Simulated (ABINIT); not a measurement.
# YN (F-43m) in ABINIT: notebook

Aim: see how the results for YN move with the level of theory and the settings. Levels: r2SCAN, TB-mBJ. Tasks: band structure.

Program: ABINIT 10.8.3 (patched build). These are calculated values, not measurements. Logs are shortened: lines on timing, memory, paths and dates and some standing lists are left out, and cuts for length are marked. The log counts tension as positive stress, the text compression.

## Step 1: The structure

It takes space group F-43m (No. 216, cubic). The conventional cell has a = 5.296 Å, b = 5.296 Å, c = 5.296 Å, α = 90.00°, β = 90.00°, γ = 90.00°. Y (site symmetry -43m) has 4 N at 2.29 Å as nearest neighbours. N (site symmetry -43m) is surrounded by 4 Y at 2.29 Å.

The cell comes from a database or a generator and needn't be the stable form of this composition.

## Step 2: Band structure, r2SCAN

File run.abi:

```
# Datasets: ground state, then fixed potential
ndtset 2

# Pseudopotentials
pp_dirpath "./"
pseudos "Y.GGA_PBE-JTH.xml, N.GGA_PBE-JTH.xml"

# Structure
acell 3*1.0
rprim
     0.0000000000     5.0039815499     5.0039815499
     5.0039815499     0.0000000000     5.0039815499
     5.0039815499     5.0039815499     0.0000000000
ntypat 2
znucl 39 7
natom 2
typat 1 2
xred
     0.0000000000     0.0000000000     0.0000000000
     0.2500000000     0.2500000000     0.2500000000

# Plane-wave basis
ecut 31.0
pawecutdg 53.0

# Exchange and correlation
ixc -497498
usekden 1
pawxcdev 0

# Bands and occupations
occopt 3
tsmear 0.05 eV

# SCF cycle
nstep 100

# Output
iomode 3
prtwf 0
prteig 0
prtebands 0
enunit 1
prtden1 1
prtkden1 1

# Dataset 1
kptopt1 1
ngkpt1 9 9 9
nshiftk1 1
shiftk1 0.0 0.0 0.0
nband1 12
tolvrs1 1.0e-7

# Dataset 2: bands along G-X-W-K-G-L-U-W-L-K
iscf2 -2
getden2 1
getkden2 1
nband2 18
nbdbuf2 4
tolwfr2 1.0e-11
kptopt2 -9
ndivsm2 6
prteig2 1
kptbounds2
     0.0000000000     0.0000000000     0.0000000000
     0.5000000000     0.0000000000     0.5000000000
     0.5000000000     0.2500000000     0.7500000000
     0.3750000000     0.3750000000     0.7500000000
     0.0000000000     0.0000000000     0.0000000000
     0.5000000000     0.5000000000     0.5000000000
     0.6250000000     0.2500000000     0.6250000000
     0.5000000000     0.2500000000     0.7500000000
     0.5000000000     0.5000000000     0.5000000000
     0.3750000000     0.3750000000     0.7500000000
```

Potentials or basis: JTH PAW PBE v2.0.

On the command line:

```console
$ abinit run.abi > log 2>&1
```

run.abo:

```text
.Version 10.8.3 of ABINIT
 DATASET    1 : space group F-4 3 m (#216); Bravais cF (face-center cubic)
================================================================================
 Values of the parameters that define the memory need for DATASET  1.
     intxc =       0    ionmov =       0      iscf =      17    lmnmax =      18
     lnmax =       6     mgfft =      36  mpssoang =       3    mqgrid =    3001
     natom =       2  nloc_mem =       2    nspden =       1   nspinor =       1
    nsppol =       1      nsym =      24    n1xccc =       1    ntypat =       2
    occopt =       3   xclevel =       2
       mpw =        2081          nfft =       46656          nkpt =          35
 PAW method is used; the additional fine FFT grid is defined by:
   mgfftf=        48    nfftf =    110592
================================================================================
================================================================================

 DATASET    2 : space group F-4 3 m (#216); Bravais cF (face-center cubic)
================================================================================
 Values of the parameters that define the memory need for DATASET  2.
     intxc =       0    ionmov =       0      iscf =      -2    lmnmax =      18
     lnmax =       6     mgfft =      36  mpssoang =       3    mqgrid =    3001
     natom =       2  nloc_mem =       2    nspden =       1   nspinor =       1
    nsppol =       1      nsym =      24    n1xccc =       1    ntypat =       2
    occopt =       3   xclevel =       2
       mpw =        2120          nfft =       46656          nkpt =         103
 PAW method is used; the additional fine FFT grid is defined by:
   mgfftf=        48    nfftf =    110592
================================================================================
================================================================================

--------------------------------------------------------------------------------
------------- Echo of variables that govern the present computation ------------
--------------------------------------------------------------------------------
 -outvars: echo values of preprocessed input variables --------
            acell      1.0000000000E+00  1.0000000000E+00  1.0000000000E+00 Bohr
              amu      8.89058500E+01  1.40067400E+01
             ecut      3.10000000E+01 Hartree
           enunit           1
           getden1          0
           getden2          1
          getkden1          0
          getkden2          1
             iscf1         17
             iscf2         -2
                       outvar_i_n : Printing only first  50 k-points.
              ixc     -497498
           jdtset        1    2
                       outvar_i_n : Printing only first  50 k-points.
           kptopt1          1
           kptopt2         -9
         kptrlatt        9    0    0      0    9    0      0    0    9
          kptrlen1     6.36902872E+01
          kptrlen2     3.00000000E+01
            natom           2
            nband1         12
            nband2         18
           nbdbuf1          0
           nbdbuf2          4
           ndtset           2
           ndivsm1          0
           ndivsm2          6
            ngfft          36      36      36
          ngfftdg          48      48      48
             nkpt1         35
             nkpt2        103
            nstep         100
             nsym          24
           ntypat           2
           occopt           3
        pawecutdg      5.30000000E+01 Hartree
         pawxcdev           0
        prtebands           0
           prteig1          0
           prteig2          1
          prtkden           1
            prtwf           0
            rprim      0.0000000000E+00  5.0039815499E+00  5.0039815499E+00
                       5.0039815499E+00  0.0000000000E+00  5.0039815499E+00
                       5.0039815499E+00  5.0039815499E+00  0.0000000000E+00
           shiftk1     0.00000000E+00  0.00000000E+00  0.00000000E+00
           shiftk2     5.00000000E-01  5.00000000E-01  5.00000000E-01
          spgroup         216
           tolvrs1     1.00000000E-07
           tolvrs2     0.00000000E+00
           tolwfr1     0.00000000E+00
           tolwfr2     1.00000000E-11
           tsmear      1.83746611E-03 Hartree
            typat      1  2
          usekden           1
[... 254 lines left out ...]
  1.90E-10  1.49E-11
 -1.3073E+00 -5.4324E-01 -5.4324E-01 -5.4324E-01 -2.3839E-01  1.6785E-01
  1.6785E-01  1.6785E-01  3.1239E-01  4.4107E-01  4.4107E-01  5.5687E-01
  5.5687E-01  5.5687E-01  7.8788E-01  7.8788E-01  7.8788E-01  7.9872E-01
 Non-SCF case, kpt    2 (  0.02941  0.00000  0.02941), residuals and eigenvalues=
  2.22E-12  4.93E-12  4.78E-12  6.93E-12  4.33E-12  2.03E-12  8.58E-12  8.87E-12
  2.15E-12  7.14E-12  6.45E-12  5.60E-12  7.83E-12  3.13E-12  2.01E-12  4.57E-12
  5.29E-12  2.59E-12
[... 696 lines left out ...]
 Non-SCF case, kpt  102 (  0.38750  0.38750  0.72500), residuals and eigenvalues=
  4.36E-12  2.40E-12  3.68E-12  2.92E-12  9.70E-12  7.04E-12  6.99E-12  8.68E-12
  8.54E-12  4.05E-12  3.32E-12  4.62E-12  6.49E-12  8.24E-12  1.02E-10  8.42E-10
  1.31E-08  1.87E-05
 -1.3049E+00 -5.6511E-01 -5.5458E-01 -5.4869E-01 -2.0215E-01  1.5460E-01
  2.0513E-01  2.0981E-01  3.2445E-01  4.2961E-01  4.4822E-01  5.4833E-01
  5.4906E-01  6.3912E-01  6.9425E-01  7.2722E-01  8.0654E-01  8.8743E-01
 Non-SCF case, kpt  103 (  0.37500  0.37500  0.75000), residuals and eigenvalues=
  2.19E-12  4.04E-12  4.32E-12  4.86E-12  2.62E-12  8.30E-12  8.41E-12  6.54E-12
  4.20E-12  9.58E-12  4.45E-12  6.54E-12  9.91E-12  1.17E-12  1.59E-10  8.13E-10
  3.19E-08  9.93E-06
 -1.3048E+00 -5.6549E-01 -5.5437E-01 -5.4899E-01 -2.0175E-01  1.5117E-01
  2.0896E-01  2.1210E-01  3.2115E-01  4.2766E-01  4.5306E-01  5.4632E-01
  5.4680E-01  6.5361E-01  6.9646E-01  7.2190E-01  8.0232E-01  8.8224E-01

Result for kinetic energy density :

--------------------------------------------------------------------------------
 Total kinetic energy density [Ha/Bohr^3]
)     Maximum=    2.6228E+00  at reduced coord.    0.2500    0.2500    0.2500
)     Minimum=    1.2783E-03  at reduced coord.    0.7500    0.7500    0.7500
   Integrated=    1.6734E+01
--------------------------------------------------------------------------------

--- !ResultsGS
iteration_state: {dtset: 2, }
comment   : Summary of ground state results
lattice_vectors:
- [  0.0000000,   5.0039815,   5.0039815, ]
- [  5.0039815,   0.0000000,   5.0039815, ]
- [  5.0039815,   5.0039815,   0.0000000, ]
lattice_lengths: [   7.07670,    7.07670,    7.07670, ]
lattice_angles: [ 60.000,  60.000,  60.000, ] # degrees, (23, 13, 12)
lattice_volume:   2.5059771E+02
convergence: {deltae:  0.000E+00, res2:  0.000E+00, residm:  9.975E-12, diffor:  0.000E+00, }
etotal    :  -3.58974541E+01
entropy   :   0.00000000E+00
fermie    :   2.70410454E-01
cartesian_stress_tensor: null
pressure_GPa: null
xred      :
- [  0.0000E+00,   0.0000E+00,   0.0000E+00,  Y]
- [  2.5000E-01,   2.5000E-01,   2.5000E-01,  N]
cartesian_forces: null
force_length_stats: {min: null, max: null, mean: null, }
...

 Integrated electronic density in atomic spheres:
 ------------------------------------------------
 Atom  Sphere_radius  Integrated_density
    1        2.22007          8.10744100
    2        1.20497          2.48922744

================================================================================

 ----iterations are completed or convergence reached----

 Mean square residual over all n,k,spin=   48.416E-13; max=  99.748E-13
 reduced coordinates (array xred) for    2 atoms
       0.000000000000      0.000000000000      0.000000000000
       0.250000000000      0.250000000000      0.250000000000

 cartesian coordinates (angstrom) at end:
    1      0.00000000000000     0.00000000000000     0.00000000000000
    2      1.32399649909486     1.32399649909486     1.32399649909486
 length scales=  1.000000000000  1.000000000000  1.000000000000 bohr
              =  0.529177210544  0.529177210544  0.529177210544 angstroms
 Eigenvalues (   eV  ) for nkpt= 103  k points:
 kpt#   1, nband= 18, wtk=  1.00000, kpt=  0.0000  0.0000  0.0000 (reduced coord)
 -35.57387  -14.78224  -14.78224  -14.78224   -6.48679    4.56744    4.56744    4.56744
   8.50064   12.00207   12.00207   15.15307   15.15307   15.15307   21.43940   21.43940
  21.43940   21.73431
 kpt#   2, nband= 18, wtk=  1.00000, kpt=  0.0294  0.0000  0.0294 (reduced coord)
 -35.57329  -14.78895  -14.78393  -14.78393   -6.47625    4.54067    4.57740    4.57740
   8.55788   11.94632   12.01277   15.16154   15.16154   15.16726   21.17185   21.40212
  21.40212   22.05912
 kpt#   3, nband= 18, wtk=  1.00000, kpt=  0.0588  0.0000  0.0588 (reduced coord)
 -35.57154  -14.80876  -14.78895  -14.78895   -6.44519    4.46599    4.60711    4.60711
   8.72327   11.78768   12.04469   15.18547   15.18547   15.20493   20.84712   21.29551
  21.29551   22.54800
 kpt#   4, nband= 18, wtk=  1.00000, kpt=  0.0882  0.0000  0.0882 (reduced coord)
 -35.56871  -14.84066  -14.79712  -14.79712   -6.39527    4.35728    4.65616    4.65616
   8.98052   11.54822   12.09733   15.22049   15.22049   15.25383   20.56167   21.13426
  21.13426   23.08064
 kpt#   5, nband= 18, wtk=  1.00000, kpt=  0.1176  0.0000  0.1176 (reduced coord)
[... 381 lines left out ...]
   9.23780   11.76206   12.05726   14.90585   14.94640   16.30858   18.60867   20.50467
  22.26325   24.28314
 kpt# 101, nband= 18, wtk=  1.00000, kpt=  0.4000  0.4000  0.7000 (reduced coord)
 -35.50855  -15.37284  -15.08282  -14.92107   -5.52068    4.30368    5.44979    5.62899
   8.99926   11.73242   12.10587   14.94091   14.96838   16.85127   18.77604   20.10945
  22.08923   24.25049
 kpt# 102, nband= 18, wtk=  1.00000, kpt=  0.3875  0.3875  0.7250 (reduced coord)
 -35.50703  -15.37747  -15.09080  -14.93071   -5.50065    4.20686    5.58186    5.70917
   8.82865   11.69039   12.19658   14.92090   14.94078   17.39131   18.89147   19.78870
  21.94697   24.14829
 kpt# 103, nband= 18, wtk=  1.00000, kpt=  0.3750  0.3750  0.7500 (reduced coord)
 -35.50612  -15.38770  -15.08507  -14.93872   -5.48982    4.11354    5.68608    5.77159
   8.73906   11.63721   12.32849   14.86623   14.87924   17.78554   18.95158   19.64381
  21.83235   24.00688

== END DATASET(S) ==============================================================
================================================================================

 -outvars: echo values of variables after computation  --------
            acell      1.0000000000E+00  1.0000000000E+00  1.0000000000E+00 Bohr
           etotal1    -3.5897454114E+01
            fcart1    -0.0000000000E+00 -0.0000000000E+00 -0.0000000000E+00
                      -0.0000000000E+00 -0.0000000000E+00 -0.0000000000E+00
            rprim      0.0000000000E+00  5.0039815499E+00  5.0039815499E+00
                       5.0039815499E+00  0.0000000000E+00  5.0039815499E+00
                       5.0039815499E+00  5.0039815499E+00  0.0000000000E+00
           strten1    -3.3498756557E-05 -3.3498756557E-05 -3.3498756557E-05
                       0.0000000000E+00  0.0000000000E+00  0.0000000000E+00
           xangst      0.0000000000E+00  0.0000000000E+00  0.0000000000E+00
                       1.3239964991E+00  1.3239964991E+00  1.3239964991E+00
             xred      0.0000000000E+00  0.0000000000E+00  0.0000000000E+00
                       2.5000000000E-01  2.5000000000E-01  2.5000000000E-01
 Calculation completed.
```

Run time: 2 min. Hardware: 1 thread of AMD EPYC 9R45 (Zen 5), shared host; peak memory 0.18 GiB.

Results:

```
Free energy                                           : -976.8195 eV
Pressure                                              : 1.0 GPa
Band gap on the k mesh                                : 2.46 eV, indirect (least direct gap 2.66 eV)
Band gap along the path                               : 2.40 eV, indirect (least direct gap 2.53 eV)
Valence electrons inside the program's atomic spheres : Y 8.11; N 2.49
```

Levels at the corners of the path, in eV from the valence-band top:
| point | band 5 | band 6 | band 7 | band 8 | band 9 | band 10 | band 11 | band 12 |
| --- | --- | --- | --- | --- | --- | --- | --- | --- |
| Γ | -12.59 | -1.54 | -1.54 | -1.54 | 2.40 | 5.90 | 5.90 | 9.05 |
| X | -11.59 | -2.56 | -0.03 | -0.03 | 2.62 | 5.61 | 7.48 | 7.88 |
| W | -11.57 | -1.63 | -1.02 | 0.00 | 2.53 | 4.89 | 7.06 | 8.04 |
| K | -11.59 | -1.99 | -0.42 | -0.33 | 2.64 | 5.53 | 6.22 | 8.76 |
| Γ | -12.59 | -1.54 | -1.54 | -1.54 | 2.40 | 5.90 | 5.90 | 9.05 |
| L | -11.84 | -1.53 | -1.03 | -1.03 | 4.69 | 6.21 | 6.21 | 7.19 |
| U | -11.59 | -1.99 | -0.42 | -0.33 | 2.64 | 5.53 | 6.22 | 8.76 |
| W | -11.57 | -1.63 | -1.02 | 0.00 | 2.53 | 4.89 | 7.06 | 8.04 |
| L | -11.84 | -1.53 | -1.03 | -1.03 | 4.69 | 6.21 | 6.21 | 7.19 |
| K | -11.59 | -1.99 | -0.42 | -0.33 | 2.64 | 5.53 | 6.22 | 8.76 |

Caveat: totals of a meta-GGA on PAW files have another zero than those of a GGA; the PAW data sets were made with another functional, which shifts forces and pressure a little.

[end of part 1 of 2]
